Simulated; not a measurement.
Input of a run:

File input.yaml:

```yaml
crystal:
  lattice:
    - [-1.977571, 1.977571, 4.491512]
    - [1.977571, -1.977571, 4.491512]
    - [1.977571, 1.977571, -4.491512]
  atoms:
    - { symbol: Nb, position: [0.0, 0.0, 0.0] }
    - { symbol: Ti, position: [0.5, 0.5, 0.0] }
    - { symbol: Ti, position: [0.25, 0.75, 0.5] }
    - { symbol: Ti, position: [0.75, 0.25, 0.5] }
kpoints:
  mp_grid: { grid: [9, 9, 9] }
  band_path:
    path:
      - [0.0, 0.0, 0.0]
      - [0.5, -0.5, 0.0]
      - [0.5, -0.5, 0.0969279539]
      - [0.298463977, -0.298463977, 0.298463977]
      - [0.0, 0.0, 0.0]
      - [0.5, 0.5, -0.5]
      - [0.701536023, 0.298463977, -0.298463977]
      - [0.5, 0.0, 0.0]
    npoints: 10
scf:
  occupations: { method: fermi_dirac, width: 0.05 }
hamiltonian:
  xc: r2scan
  pseudopotentials: { kind: all_electron, lapw: { basis_error: 0.002 } }
output:
  forces: true
  stress: true
  eigenvalues: true
```

Potentials or basis: all-electron LAPW, scalar-relativistic.

The run is started by

```sh
$ dft run input.yaml --threads 2 --pin off --max-ram 8192MiB --backend cpu --events-out ev --progress --plain --runs-dir out
```

(1) What does it give for the pressure?

(2) Predict the band gap along the path.

Results:

(1) -0.8 GPa.

(2) none (metal or under the smearing width).

Cost: the r2SCAN band structure behind this (4 atoms in its input) needed 40 s of wall time on 2 threads of Arm Neoverse V1, with a peak memory of 0.68 GiB. The host was shared, and the program was a development build.
